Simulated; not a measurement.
**MnO: the effect of functional**

The system is MnO.

```
CELL_PARAMETERS angstrom
0.00000 2.23864 2.23864
2.23864 0.00000 2.23864
2.23864 2.23864 0.00000
ATOMIC_POSITIONS crystal
Mn 0.00000 0.00000 0.00000
O 0.50000 0.50000 0.50000
```

The cell is a database's computed one.

The cell isn't the ideal one: volume scaled by 1.02.

Alike in all runs:

```yaml
Program: an electronic-structure code
Task: single point
Potentials_or_basis: all-electron LAPW, scalar-relativistic
Basis_error_allowed: 0.001 eV/atom
k_mesh: 10 × 10 × 10
Occupations: fermi-dirac, width 0.05 eV
Spin: collinear spin, ferromagnetic start
Starting_moments: "[4.0, 0.0] μB"
```

```tsv
functional	cutoff	pressure (GPa)	moment (μB)
LDA	319 eV (chosen from the basis error)	-17.7	4.67
PBEsol	319 eV (chosen from the basis error)	-9.2	4.80
r2SCAN	320 eV (chosen from the basis error)	?	?
```

Question: What does the run with functional r2SCAN give?

Answer: Pressure -3.1 GPa; moment 5.00 μB.

Caveats: a cell with one magnetic atom can't hold antiferromagnetic order, which such compounds often take.

Runs at the PBE level aren't shown here.

Wall-clock times with 2 atoms in the input: PBEsol single point, 7.9 s on 2 threads of Arm Neoverse V2; LDA single point, 15 s on 2 threads of Arm Neoverse N1; r2SCAN single point, 33 s on 2 threads of Arm Neoverse N1. The times give a sense of scale, and aren't a controlled comparison. The hosts were shared, and the program was a development build.
